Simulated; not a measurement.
Charge transition levels of the Li on the Cs site in CsBr, term by term

Theory: DFT PBE, scalar-relativistic, plane waves, PAW. (420 eV cutoff, 2×2×2 k-mesh, Gaussian smearing of 0.01 eV, collinear spin in charge +1, -1 alone)

Host crystal, relaxed:

```xyz
2
Lattice="4.3865 0.0000 0.0000 0.0000 4.3865 0.0000 0.0000 0.0000 4.3865" Properties=species:S:1:pos:R:3 pbc="T T T"
Cs    0.0000    0.0000    0.0000
Br    2.1933    2.1933    2.1933
```

The Li on the Cs site was set at (0.000, 0.000, 0.000) of the host cell, in a supercell of 32 sites (1350 Å³), relaxed at fixed cell in each charge q. The host's Kohn–Sham gap is 4.26 eV and its static dielectric constant 9.5 (mean). For each charge: the supercell's free energy over the neutral one with q electrons exchanged at the valence band top, F(q) − F(0) + qE_v; the image-charge term; and the term that aligns the potential far from the defect with the host's.

Spin-orbit coupling is left out, which matters for the bands and energies of heavy elements.

| q | F(q) − F(0) + qE_v (eV) | image charge (eV) | alignment (eV) |
| --- | --- | --- | --- |
| +1 | 0.263 | 0.197 | -0.396 |
| 0 | 0.000 | 0.000 | 0.000 |
| -1 | 3.575 | 0.197 | 0.213 |

Problem. Add the terms and find the levels between neighbouring charges, ε(q/q′) = [A(q′) − A(q)]/(q − q′), with and without the two corrections.

Solution. A(q): 0.064 eV for +1, 0.000 eV for 0, 3.985 eV for -1.
```csv
level,corrected (eV over E_v),uncorrected (eV)
(+1/0),-0.06,-0.26
(0/-1),3.99,3.57
```

As a check, a point charge in a simple cubic cell of this volume has q²αe²/(2εL) = 0.194 q² eV (e² = 14.40 eV Å, α = 2.837, L = 11.05 Å); the shape of the real cell can change it somewhat. The term grows as q², so it pushes donor levels down and acceptor levels up. The program doubts the alignment for q = +1, -1, so levels beside it are uncertain by about that term.

Problem. Which of these charges is lowest with the Fermi level at the valence band top, at mid-gap and at the conduction band bottom?

Solution. The line A(q) + qE_F that lies lowest gives the charge: 0 at E_F = 0.00 eV, 0 at E_F = 2.13 eV, -1 at E_F = 4.26 eV. (+1/0) falls outside this Kohn–Sham gap, so the change of charge isn't reached within it; the real gap is usually wider and may hold a localised level, while a level that comes from a carrier in the host's bands only marks the band edge and moves with it. In charge +1 the cell has partly filled levels, from a carrier spread over the host's bands, a defect level that the small cell broadens into a band, or a degenerate defect level that the symmetric start can't split, so the levels beside it are doubtful. In charge +1 the extra carrier may sit in the host's bands, sampled away from their edge; a term of -0.06 eV would put the level beside it at that edge (it also undoes corrections that don't apply to a spread carrier) and isn't included above. Charges beyond those computed could lie lower near the band edges.

Problem. The neutral defect forms at 1.74 eV with atoms taken from and returned to the elements. What are the formation energies at those three Fermi levels, and what share of sites would hold the defect at 1200 K with E_F at mid-gap, if the host still stood at that temperature?

Solution. E_f = E_f(0) + A(q) + qE_F = 1.74, 1.74, 1.46 eV. In the dilute limit the share is exp(−E_f/k_BT) = exp(−1.740/0.1034) = 4.9×10⁻⁸, leaving out degeneracy and vibrational entropy. Both elements stand at their elemental potentials, a limit that the host or competing compounds often put out of reach. The small cell and the narrow Kohn–Sham gap leave errors of tenths of an eV or more, which change the share by orders of magnitude.

Run times: 7 of the runs behind this took 3.3 s to 4.1 min of wall time each (median 14 s), on 1 to 4 threads of Arm Neoverse V2 (where recorded). Of these: PBE single point, 14 s on 4 threads; PBE relaxation (3 runs), 43 s to 4.1 min each on 4 threads. Launch command of the longest: `dft run input.yaml --threads 4 --pin off --max-ram 6144MiB --backend cpu --events-out ev --progress --plain --runs-dir out`. This isn't a like-for-like benchmark. Some machines were shared with other jobs. The program was a development build.
